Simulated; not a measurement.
**HgSe: the effect of strain**

The system is HgSe.

```
CELL_PARAMETERS angstrom
0.00000 2.90461 2.78843
2.90461 0.00000 2.78843
2.90461 2.90461 0.00000
ATOMIC_POSITIONS crystal
Hg 0.00000 0.00000 0.00000
Se 0.50000 0.50000 0.50000
```

Measurements of this composition are mostly on another form, of space group No. 216.

The cell isn't the ideal one: strained by -4 %.

Alike in all runs:

| Property | Result |
| --- | --- |
| Program | unnamed code |
| Task | single point |
| Functional | PBE |
| Potentials or basis | built-in PAW |
| Cutoff | 420 eV (not typed: the program's choice for these potentials) |
| k mesh | 8 × 8 × 8 |
| Occupations | fermi-dirac, width 0.05 eV |
| Spin | no spin polarisation |

```tsv
strain	pressure (GPa)
-0.04	2.3
-0.02	?
-0.01	0.2
```

Q: What does the run with strain -0.02 give?

A: Pressure 0.8 GPa.

Cost: 3 timed runs behind this (PBE single point; inputs of 2 atoms) took 2.5 to 2.7 s of wall time each, on 2 threads of Arm Neoverse N1. The hosts were shared, so the times are rough. The program was a development build.
